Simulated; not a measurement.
Cs₂NaScBr₆ (Fm-3m), frozen normal mode

All numbers below come from DFT PBE, scalar-relativistic, plane waves, PAW. The runs took a 420 eV cutoff, a Γ-centred 4×4×4 mesh and Gaussian smearing (0.05 eV). No spin polarisation. Energies are free energies at this smearing, counted from the undisturbed cell; pressure is positive in compression.

The starting cell (relaxed at this level; it needn't be the usual structure):

```
Cs Na Sc Br
1.0
     0.00000    5.63379    5.63379
     5.63379    0.00000    5.63379
     5.63379    5.63379    0.00000
Cs Na Sc Br
2 1 1 6
Direct
  0.75000 0.75000 0.75000
  0.25000 0.25000 0.25000
  0.50000 0.50000 0.50000
  0.00000 0.00000 0.00000
  0.76330 0.23670 0.23670
  0.23670 0.23670 0.76330
  0.23670 0.76330 0.76330
  0.23670 0.76330 0.23670
  0.76330 0.23670 0.76330
  0.76330 0.76330 0.23670
```

A zone-centre mode of this cell is frozen in: each atom moves by x times its row below, so x is the largest displacement.
```
atom ux uy uz
 Cs1   0.000   0.000  0.000
 Cs2   0.000   0.000  0.000
 Na3   0.000   0.000  0.000
 Sc4   0.000   0.000  0.000
 Br5   0.000  -1.000  0.000
 Br6   0.000   0.000  0.000
 Br7   0.000   1.000  0.000
 Br8   1.000   0.000  0.000
 Br9  -1.000   0.000  0.000
Br10   0.000   0.000  0.000
```

(x (Å), ΔE (meV/cell)): (-0.4000, 32.7), (-0.2000, 3.4), (0.0000, 0.0), (0.0500, 0.1), (0.1000, 0.5), (0.1500, 1.5), (0.2500, 6.7), (0.3000, 12.2), (0.3500, 20.5)

By symmetry 0.4000 repeats -0.4000, -0.3000 repeats 0.3000, 0.2000 repeats -0.2000, -0.1000 repeats 0.1000 in energy, with the opposite slope along the path.

Cost: 9 runs of about 1.5 core-minutes in all, on Intel Xeon 6975P-C (Granite Rapids) (shared hosts).